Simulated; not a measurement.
# EuNiGe3 (I4mm): notebook

The runs below take EuNiGe3 through single point, with PBE.

Program: an electronic-structure code. These are calculated values, not measurements. Logs are shortened: lines on timing, memory, paths and dates and some standing lists are left out, and cuts for length are marked.

## Step 1: The structure

It takes space group I4mm (No. 107, tetragonal). The conventional cell has a = 4.332 Å, b = 4.332 Å, c = 9.813 Å, α = 90.00°, β = 90.00°, γ = 90.00°. Eu (site symmetry 4mm) is surrounded by 12 Ge at 3.17 to 3.30 Å and 5 Ni at 3.38 to 3.42 Å. Ge (site symmetry 4mm) has 1 Ni at 2.33 Å as nearest neighbours. Ge (site symmetry 2mm) has 2 Ni at 2.37 Å and 2 Ge at 2.70 Å as nearest neighbours. Ni (site symmetry 4mm) is surrounded by 5 Ge at 2.33 to 2.37 Å.

The cell is a database's computed one.

## Step 2: Single point, PBE, collinear spin, ferromagnetic start

input.yaml reads:

```yaml
crystal:
  lattice:
    - [-2.16576158, 2.16576158, 4.90647987]
    - [2.16576158, -2.16576158, 4.90647987]
    - [2.16576158, 2.16576158, -4.90647987]
  atoms:
    - { symbol: Eu, position: [0.00163299, 0.00163299, 0.0], spin: 7.0 }
    - { symbol: Ge, position: [0.58318451, 0.58318451, 0.0] }
    - { symbol: Ge, position: [0.74737291, 0.24737291, 0.5] }
    - { symbol: Ge, position: [0.24737291, 0.74737291, 0.5] }
    - { symbol: Ni, position: [0.34593768, 0.34593768, 0.0], spin: 1.0 }
hamiltonian:
  xc: pbe
  pseudopotentials: { kind: paw }
magnetization:
  spin_polarized: true
kpoints:
  mp_grid: { grid: [9, 9, 9] }
scf:
  occupations: { method: fermi_dirac, width: 0.05 }
basis:
  ecutwfc: "250 eV"
output:
  forces: true
  stress: true
  eigenvalues: true
  write_density: true
  write_potential: true
  elf: true
  volumetric_format: npy
```

Potentials or basis: built-in PAW.

Command:

```console
$ dft run input.yaml --threads 2 --pin off --max-ram 5120MiB --backend cpu --events-out ev --progress --plain --runs-dir out
```

What it wrote:

```text
Warning: basis.ecutwfc = 250 eV is below the records' recommended 420 eV, and the density's cutoff is lower with it unless basis.ecutrho_ratio is high enough to keep the records' density cutoff: compare with a run at a higher cutoff
Warning: RAYON_NUM_THREADS=2 ignored (pool sized by the plan → 2); use --threads N
Engine: dft, x86_64-unknown-linux-gnu
Pseudopotentials: kind: paw
Pseudopotential: Eu, paw, valence charge 17, recommended cutoff 420 eV (normal), Eu.paw
Pseudopotential: Ge, paw, valence charge 14, recommended cutoff 420 eV (normal), Ge.paw
Pseudopotential: Ni, paw, valence charge 18, recommended cutoff 420 eV (normal), Ni.paw
Functional definition: PBE
  parameter kappa = 0.804
  parameter beta = 0.06672455060314922
  exchange = pbe_x(kappa = kappa, mu = beta*pi^2/3)
  correlation = pbe_c(beta = beta)
Crystal: 5 atoms, lattice volume = 92.056 Å³
Basis set: ecut = 250 eV, 841 PW (Γ), exchange–correlation on 60×60×60 points (8 copies of the dense FFT grid, shifted against one another)
Bands: 51, of which v1, the nominal top of the filled ones, is band 39 counted from 1 (38 counted from 0)
Symmetry: 8 space group operations
Space group: I4mm (ITA 107), of the structure as read, at distance tolerance 4.5e-5 Å
Magnetic group: BNS 107.227 (UNI 887), of the structure as read, at distance tolerance 4.5e-5 Å
k-points: 75 of 729 (time reversal used)
Non-local potential: Eu, projectors of the file, l = 0: 3, l = 1: 2, l = 2: 2, l = 3: 3
Non-local potential: Ge, projectors of the file, l = 0: 2, l = 1: 2, l = 2: 3, l = 3: 1
Non-local potential: Ni, projectors of the file, l = 0: 3, l = 1: 2, l = 2: 3, l = 3: 1
PAW form: soft (Blöchl's): semilocal exchange-correlation on the pseudo side does not see the compensation charge
PAW one-centre angular grid: Eu, 590 points (default); XC on 64 Gauss nodes
PAW one-centre angular grid: Ge, 590 points (default); XC on 64 Gauss nodes
PAW one-centre angular grid: Ni, 590 points (default); XC on 64 Gauss nodes
Initial density: superposition of atomic densities (chi_scale 0.1, normalization cell)
Starting moments: Σ|m| = 8 μB on 2 of 5 sites
Initial wavefunctions: pseudopotential atomic-orbital guess
Functional: x = pbe(κ = 0.804, μ = 0.2195149727645171), c = pbe(β = 0.06672455060314922)
iter 1 solved again at ethr=1.28e-3 eV; its pass at ethr=3.10e-3 eV (dr2=9.83e-1 eV) is discarded
SCF iter   1: F=—  HF=-27484.505121 eV  |F-HF|=—  |Δ(HF+E_count)|=         —  Δρ=5.99e-2 (↑5.99e-2 ↓3.98e-2)  dr2=9.91e-1  dr2_m=1.89e0  M=6.623 μB ∫|m|=6.844 μB  β_m=0.30  ethr=1.28e-3  ⟨swp⟩=1.1  Hψ=33985  notcnv=0
Mixer restart at iter 1: flushing history
preconditioner: auto → Kerker (q_TF=auto, 2.648 Å⁻¹)  [metal: Δε(μ)=0.005 eV  Ē_g=17.524 eV  σ=0.050 eV  W_gap=0.03  n_scr=32 (ndim 8)  ℏωp=31.7 eV  f_vac=0.000  D(μ)=5.56/eV (n_scr^D=52)]
spin=Collinear: Kerker preconditioning applied to the charge; magnetization (m = ρ↑ − ρ↓) channel mixes plain (no charge-response kernel on spin).
SCF iter   2: F=—  HF=-27484.054200 eV  |F-HF|=—  |Δ(HF+E_count)|=   4.51e-1  Δρ=5.62e-2 (↑2.54e-2 ↓5.62e-2)  dr2=2.71e0  dr2_m=1.10e0  M=6.624 μB ∫|m|=6.836 μB  β_m=0.53  ethr=1.28e-3  ⟨swp⟩=2.0  Hψ=15224  notcnv=0
SCF iter   3: F=—  HF=-27485.505342 eV  |F-HF|=—  |Δ(HF+E_count)|=    1.45e0  Δρ=3.29e-2 (↑2.04e-2 ↓3.29e-2)  dr2=1.53e0  dr2_m=3.83e-1  M=6.655 μB ∫|m|=6.863 μB  β_m=0.76  ethr=1.28e-3  ⟨swp⟩=2.0  Hψ=15252  notcnv=0  defer=477
SCF iter   4: F=—  HF=-27486.293628 eV  |F-HF|=—  |Δ(HF+E_count)|=   7.88e-1  Δρ=1.25e-2 (↑1.04e-2 ↓1.25e-2)  dr2=6.10e-1  dr2_m=2.02e-3  M=6.724 μB ∫|m|=6.922 μB  β_m=0.72  ethr=1.28e-3  ⟨swp⟩=2.6  Hψ=14164  notcnv=0  defer=480
SCF iter   5: F=—  HF=-27486.201866 eV  |F-HF|=—  |Δ(HF+E_count)|=   9.18e-2  Δρ=7.30e-3 (↑7.30e-3 ↓5.95e-3)  dr2=9.83e-2  dr2_m=4.33e-3  M=6.791 μB ∫|m|=6.982 μB  β_m=0.86  ethr=7.92e-4  ⟨swp⟩=2.2  Hψ=11712  notcnv=0  defer=448
SCF iter   6: F=—  HF=-27486.269241 eV  |F-HF|=—  |Δ(HF+E_count)|=   6.74e-2  Δρ=6.34e-3 (↑6.07e-3 ↓6.34e-3)  dr2=1.10e-1  dr2_m=1.02e-4  M=6.818 μB ∫|m|=7.002 μB  β_m=0.83  ethr=1.28e-4  ⟨swp⟩=3.0  Hψ=14870  notcnv=0  defer=448
SCF iter   7: F=—  HF=-27486.265007 eV  |F-HF|=—  |Δ(HF+E_count)|=   4.23e-3  Δρ=2.19e-3 (↑2.19e-3 ↓1.44e-3)  dr2=1.37e-2  dr2_m=5.28e-4  M=6.827 μB ∫|m|=7.010 μB  β_m=0.78  ethr=1.28e-4  ⟨swp⟩=2.0  Hψ=11124  notcnv=0  defer=450
SCF iter   8: F=—  HF=-27486.263621 eV  |F-HF|=—  |Δ(HF+E_count)|=   1.39e-3  Δρ=8.51e-4 (↑8.51e-4 ↓7.85e-4)  dr2=1.96e-3  dr2_m=3.04e-6  M=6.825 μB ∫|m|=7.008 μB  β_m=0.89  ethr=1.78e-5  ⟨swp⟩=2.1  Hψ=14528  notcnv=0  defer=451
SCF iter   9: F=—  HF=-27486.263894 eV  |F-HF|=—  |Δ(HF+E_count)|=   2.73e-4  Δρ=5.02e-4 (↑5.02e-4 ↓4.10e-4)  dr2=5.29e-4  dr2_m=1.94e-5  M=6.823 μB ∫|m|=7.006 μB  β_m=0.95  ethr=2.55e-6  ⟨swp⟩=2.1  Hψ=9377  notcnv=0  defer=445
SCF iter  10: F=—  HF=-27486.264002 eV  |F-HF|=—  |Δ(HF+E_count)|=   1.08e-4  Δρ=1.31e-4 (↑1.31e-4 ↓6.31e-5)  dr2=2.54e-5  dr2_m=2.35e-6  M=6.820 μB ∫|m|=7.004 μB  β_m=0.97  ethr=6.87e-7  ⟨swp⟩=2.0  Hψ=10451  notcnv=0  defer=445
SCF iter  11: F=—  HF=-27486.266149 eV  |F-HF|=—  |Δ(HF+E_count)|=   2.15e-3  Δρ=3.68e-5 (↑3.48e-5 ↓3.68e-5)  dr2=4.73e-6  dr2_m=1.30e-8  M=6.820 μB ∫|m|=7.004 μB  β_m=0.99  ethr=3.29e-8  ⟨swp⟩=2.0  Hψ=12837  notcnv=0  defer=446
SCF iter  12: F=—  HF=-27486.266149 eV  |F-HF|=—  |Δ(HF+E_count)|=   1.47e-7  Δρ=9.25e-6 (↑9.25e-6 ↓8.51e-6)  dr2=2.68e-7  dr2_m=3.72e-9  M=6.820 μB ∫|m|=7.004 μB  β_m=0.88  ethr=6.14e-9  ⟨swp⟩=2.0  Hψ=11894  notcnv=0  defer=446
SCF iter  13: F=—  HF=-27486.266149 eV  |F-HF|=—  |Δ(HF+E_count)|=   8.22e-8  Δρ=1.03e-5 (↑1.03e-5 ↓6.31e-6)  dr2=1.93e-7  dr2_m=1.33e-8  M=6.820 μB ∫|m|=7.004 μB  β_m=0.77  ethr=3.49e-10  ⟨swp⟩=2.0  Hψ=12266  notcnv=0  defer=446
SCF iter  14: F=—  HF=-27486.266149 eV  |F-HF|=—  |Δ(HF+E_count)|=   1.11e-9  Δρ=2.44e-6 (↑2.44e-6 ↓1.95e-6)  dr2=1.12e-8  dr2_m=6.11e-10  M=6.820 μB ∫|m|=7.004 μB  β_m=0.89  ethr=2.51e-10  ⟨swp⟩=2.0  Hψ=12747  notcnv=0  defer=446
SCF iter  15: F=-27486.266149 eV  HF=-27486.266149 eV  |F-HF|=1.53e-8  |Δ(HF+E_count)|=   3.85e-9  Δρ=3.27e-6 (↑3.27e-6 ↓1.14e-6)  dr2=1.51e-8  dr2_m=1.92e-9  M=6.820 μB ∫|m|=7.004 μB  ethr=1.45e-11  ⟨swp⟩=11.9  Hψ=47137  notcnv=0
SCF 1 converged in 15 iterations: F = -27486.266149 eV  dr2 = 1.51e-8
SCF converged after 15 iterations
Magnetization: 6.8201 μB (41.9100 up, 35.0900 down)
Absolute magnetization: 7.0065 μB (∫|ρ↑−ρ↓|, with the PAW one-centre terms)
Spin contamination: 0.1166 ħ² per cell (⟨S²⟩ above its minimum at these occupations)
Per-site moments (μB) at R_I (Å): [(6.742268376576078, 1.305838797757742), (-0.009183779874234977, 0.9603386063834578), (-0.012527294837039021, 0.9784185668974809), (-0.012527294837038582, 0.9784185668974809), (-0.017916828018591464, 0.9603386063834578)]
Free energy (F): -27486.266149 eV
Harris-Foulkes:  -27486.266149 eV  (|F-HF|=1.53e-8)
Internal energy: -27486.246449 eV  (E = F + TS)
E sigma→0 (E₀):  -27486.256299 eV
Entropy (-TS):   -0.019700 eV (-3.940 meV/atom)
Fermi energy:    13.287080 eV
--- Per-component energies (eV) ---
  E_band       = -627.526804
  E_kinetic    = 987.224913
  E_local      = -12627.393296  (includes V_loc(G=0)·N_el)
  E_nonlocal   = 2438.795285
  E_hartree    = 5465.053631
  E_xc         = -493.082515
  E_vxc        = -511.739478  (∫ρ·V_xc dr)
  E_paw        = -14148.421827  (= ΣΔE_a)
  E_vpaw       = -1844.372308  (= ΣTr[D̂ρ^β])
  E_aug_tail   = -0.150949  (compensation charges beyond the density's cutoff)
  E_ewald      = -9108.271691
  E_smearing   = -0.019700  (= −TS)
  E_closure    = 0.000000  (closes the sum)
  Σ components = -27486.266149   (vs F -27486.266149, Δ=0.00e0)
--- Forces (eV/Å), atoms counted from 1 ---
  atom   1  Eu     0.00000000     0.00000000     0.08975611
  atom   2  Ge     0.00000000    -0.00000000    -0.07110101
  atom   3  Ge     0.00000000    -0.00000000    -0.05123513
  atom   4  Ge    -0.00000000    -0.00000000    -0.05123513
  atom   5  Ni    -0.00000000    -0.00000000     0.08381275
  max |Σ_I F_I| component: 2.40e-6 eV/Å
--- Stress (GPa, compression-positive) ---
        2.625109       0.000000       0.000000
        0.000000       2.625109      -0.000000
        0.000000       0.000000       3.121624
  P = ⅓ Tr σ = 2.7906 GPa (27.906 kbar)
--- Band table (eV; the first three rows and the last of 150) ---
  k-point 0 ↑: bands = ["-90.5525", "-50.8174", "-50.8174", "-50.7646", "-27.7831", "-12.3944", "-12.3717", "-12.3717", "-12.3481", "-12.3021", "-12.2787", "-12.2759", "-12.2749", "-12.2292", "-12.2268", "-12.2268", "-12.1745", "-12.1741", "-12.1301", "-12.1301", "-6.5451", "-6.4575", "-6.4575", "1.0391", "6.2792", "6.9523", "9.1276", "9.1276", "9.3883", "10.7438", "11.1165", "11.1286", "11.7073", "11.7073", "12.5597", "12.5597", "12.8172", "12.8172", "12.8200", "12.8969", "12.9112", "13.3347", "13.8648", "13.8648", "14.3996", "16.3942", "17.2544", "17.8007", "17.8007", "18.2634", "18.5540"]
  k-point 1 ↑: bands = ["-90.5514", "-50.8068", "-50.8043", "-50.7611", "-27.7804", "-12.3786", "-12.3602", "-12.3583", "-12.3447", "-12.2909", "-12.2753", "-12.2688", "-12.2638", "-12.2376", "-12.2188", "-12.2166", "-12.1726", "-12.1554", "-12.1350", "-12.1247", "-6.5419", "-6.4725", "-6.4684", "1.2434", "6.2585", "6.3730", "8.7404", "9.5322", "9.7996", "11.0246", "11.0509", "11.1060", "11.8036", "11.8204", "12.1462", "12.4182", "12.8193", "12.8206", "12.8486", "12.8824", "12.9115", "13.0566", "13.1222", "14.7566", "14.8244", "16.3356", "16.8071", "17.7581", "18.0092", "18.5314", "18.6784"]
  k-point 2 ↑: bands = ["-90.5508", "-50.8024", "-50.8001", "-50.7581", "-27.7776", "-12.3651", "-12.3647", "-12.3317", "-12.3247", "-12.2890", "-12.2853", "-12.2568", "-12.2463", "-12.2398", "-12.2204", "-12.2111", "-12.1728", "-12.1610", "-12.1497", "-12.1354", "-6.5350", "-6.5075", "-6.4977", "1.8280", "5.4927", "6.0657", "8.4770", "9.8433", "9.9630", "10.6839", "11.0309", "11.3264", "11.3911", "11.5543", "11.8625", "12.7371", "12.8227", "12.8271", "12.8551", "12.8559", "12.8956", "12.9166", "13.7206", "14.6927", "15.4969", "16.2974", "17.1608", "17.6625", "17.9760", "18.4012", "18.9557"]
  k-point 74 ↓: bands = ["-90.5654", "-50.8195", "-50.8127", "-50.7695", "-24.6184", "-12.3809", "-12.3517", "-12.3487", "-12.3369", "-12.2904", "-12.2755", "-12.2673", "-12.2283", "-12.2217", "-12.2171", "-12.2027", "-12.1863", "-12.1803", "-12.1422", "-12.1323", "-4.3526", "-4.1771", "-4.1493", "1.8994", "4.7499", "6.4438", "9.4349", "9.5494", "10.1340", "10.9857", "11.0307", "11.2063", "11.5775", "13.4004", "13.9412", "14.4857", "14.9633", "15.5407", "15.8418", "15.9146", "16.0132", "16.8781", "16.8946", "17.1637", "17.3578", "17.5363", "17.5716", "17.6815", "17.6843", "18.0844", "18.4983"]
```

Wall time 1.8 min (2 threads of AMD EPYC (Zen 3), shared host); peak memory 0.62 GiB.

Results:

| Property | Result |
| --- | --- |
| Free energy | -27486.2661 eV |
| Pressure | 2.8 GPa |
| Largest force | 0.090 eV/Å |
| Band gap on the k mesh | none (metal or under the smearing width) |
| Net moment | 6.82 μB per cell |
| Absolute moment | 7.01 μB per cell |
| Site moments | Eu +6.74; Ge -0.01; Ni -0.02 μB |

Forces in eV/Å, atoms in the order of the input:
```
Eu   0.000  0.000  0.090
Ge   0.000  0.000 -0.071
Ge   0.000  0.000 -0.051
Ge   0.000  0.000 -0.051
Ni   0.000  0.000  0.084
```

Stress tensor (GPa, compression positive):
```
2.63 0.00 0.00
0.00 2.63 0.00
0.00 0.00 3.12
```

Levels at points of the mesh, in eV from the Fermi level:
Spin up:
```tsv
k point	band 39	band 40	band 41	band 42	band 43	band 44	band 45	band 46
(0.00, 0.00, 0.00)	-0.47	-0.39	-0.38	0.05	0.58	0.58	1.11	3.11
```
Spin down:
```tsv
k point	band 32	band 33	band 34	band 35	band 36	band 37	band 38	band 39
(0.00, 0.00, 0.00)	-2.15	-1.55	-1.55	0.23	0.23	0.23	1.35	3.76
```

Caveat: the pressure holds a Pulay correction of +90.5 GPa for the finite cutoff; spin-orbit coupling is left out, which moves the levels of the heavy elements; without U or exact exchange the f levels are misplaced, which can close gaps and shift moments and volumes; the cutoff lies under the one recommended for these potentials. The state reached can hang on the start; a lower one may exist.

## Step 3: Single point, PBE, collinear spin, ferromagnetic start

input.yaml: that of step 2 with these lines changed.

```diff
@@ -17,7 +17,5 @@
 kpoints:
-  mp_grid: { grid: [9, 9, 9] }
+  mp_grid: { grid: [15, 15, 15] }
 scf:
   occupations: { method: fermi_dirac, width: 0.05 }
-basis:
-  ecutwfc: "250 eV"
 output:
```

Potentials or basis: built-in PAW.

Command:

```console
$ dft run input.yaml --threads 2 --pin off --max-ram 5120MiB --backend cpu --events-out ev --progress --plain --runs-dir out
```

Wall time 13 min (2 threads of AMD EPYC (Zen 3), shared host); peak memory 1.8 GiB.

Results (log left out):

```yaml
Free_energy: -27493.8551 eV
Pressure: 1.8 GPa
Largest_force: 0.108 eV/Å
Band_gap_on_the_k_mesh: none (metal or under the smearing width)
Net_moment: 6.73 μB per cell
Absolute_moment: 6.97 μB per cell
Site_moments: Eu +6.68; Ge -0.01, -0.02; Ni -0.03 μB
```

Forces on the atoms (eV/Å):
```
Eu   0.000  0.000  0.017
Ge   0.000  0.000 -0.108
Ge   0.000  0.000  0.013
Ge   0.000  0.000  0.013
Ni   0.000  0.000  0.066
```

Stress tensor (GPa, compression positive):
```
1.92 0.00 0.00
0.00 1.92 0.00
0.00 0.00 1.65
```

Levels at points of the mesh, in eV from the Fermi level:
Spin up:
```tsv
k point	band 39	band 40	band 41	band 42	band 43	band 44	band 45	band 46
(0.00, 0.00, 0.00)	-0.38	-0.33	-0.31	0.10	0.59	0.59	1.11	2.97
```
Spin down:
```
           k point  band 31  band 32  band 33  band 34  band 35  band 36  band 37  band 38  band 39  band 40
(0.00, 0.00, 0.00)    -2.21    -2.15    -1.56    -1.56     0.17     0.17     0.27     1.34     3.66     3.92
```

Caveat: spin-orbit coupling is left out, which moves the levels of the heavy elements; without U or exact exchange the f levels are misplaced, which can close gaps and shift moments and volumes. The state reached can hang on the start; a lower one may exist.
